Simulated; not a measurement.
The system is Cr3GaN.

```xyz
5
Lattice="3.8292 0.0000 0.0000 0.0000 3.8292 0.0000 0.0000 0.0000 3.8292" Properties=species:S:1:pos:R:3 pbc="T T T"
Ga    0.0000    0.0000    0.0000
Cr    1.9146    1.9146    0.0000
Cr    0.0000    1.9146    1.9146
Cr    1.9146    0.0000    1.9146
N     1.9146    1.9146    1.9146
```

The cell comes from a database or a generator and needn't be the stable form of this composition.

Program: an electronic-structure code. Alike in all runs: task single point; level PBEsol; potentials or basis built-in PAW; cell as given; cutoff (eV) 420; smearing fermi-dirac 0.05 eV. Hardware: 2 threads of AMD EPYC 9R45 96-Core Processor (Zen 5), with other jobs on the host.

Order these runs on this cell by their wall time, lowest first.
A. spin collinear, antiferromagnetic start; k mesh 7 × 7 × 7
B. spin non-collinear, random start; k mesh 5 × 5 × 5
C. spin off; k mesh 7 × 7 × 7
D. spin collinear, ferromagnetic start; k mesh 7 × 7 × 7
E. spin collinear, random start; k mesh 7 × 7 × 7

C (0.72 s), A (4.4 s), E (8.9 s), D (18 s), B (40 s).

Caveats: the starting moments weren't kept (some runs).
